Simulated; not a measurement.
A 7-atom cell of CdGa₂Se₄ started from a crystallographic database, relaxed with r2SCAN: space group I-4 (No. 82), tetragonal; conventional cell a = 5.810 Å, c = 10.830 Å, 26.11 Å³ an atom. Cd has 4 Se at 2.66 Å; Ga has 4 Se at 2.42 Å; Se has 2 Ga at 2.42 Å and 1 Cd at 2.66 Å. The primitive cell holds 7 atoms in 182.78 Å³. Calculated for a static, non-magnetic cell.

Computed values: PBE gives a gap of 1.47 eV and PBE0 (25 % exact exchange) 3.02 eV; one over PBE's mean ε∞ is 0.136. HSE06 (4×4×4) gives a least gap of 2.40 eV, direct.

**What is the density?** The cell holds 1 Cd, 2 Ga, 4 Se: M = 1×112.414 + 2×69.723 + 4×78.971 = 567.74 u in V = 182.78 Å³. ρ = 1.66054 × M/V = 1.66054 × 567.74/182.78 = 5.158 g/cm³, for the static r2SCAN lattice.

**Taking the gap as linear in the share of unscreened exchange, estimate the gap of the hybrid whose share is 1/ε∞.** The slope is (3.02 − 1.47)/0.25 = 6.20 eV per unit share, so E_g ≈ 1.47 + 6.20 × 0.136 = 2.31 eV. The run with that share gives 2.29 eV (4×4×4 mesh), -0.02 eV from the straight line.

**At what wavelength does absorption set in by HSE06, excitons left aside?** λ = 1239.84 eV nm/E: 517 nm for the least gap. The direct edge lies in the visible range.

The runs are scalar-relativistic, without spin-orbit coupling.

Run times: 8 timed runs behind this (inputs of 7 atoms) took 8.5 s to 4.2 min of wall time each (median 2 min), on 4 threads of Intel Xeon Platinum 8375C (Ice Lake). Of these: PBE band structure, 13 s; PBE relaxation, 35 s; r2SCAN relaxation, 59 s; PBE0 single point, 3 min; HSE06 single point, 3.1 min. The times give a sense of scale, and aren't a controlled comparison. The hosts were shared, and the program was a development build.
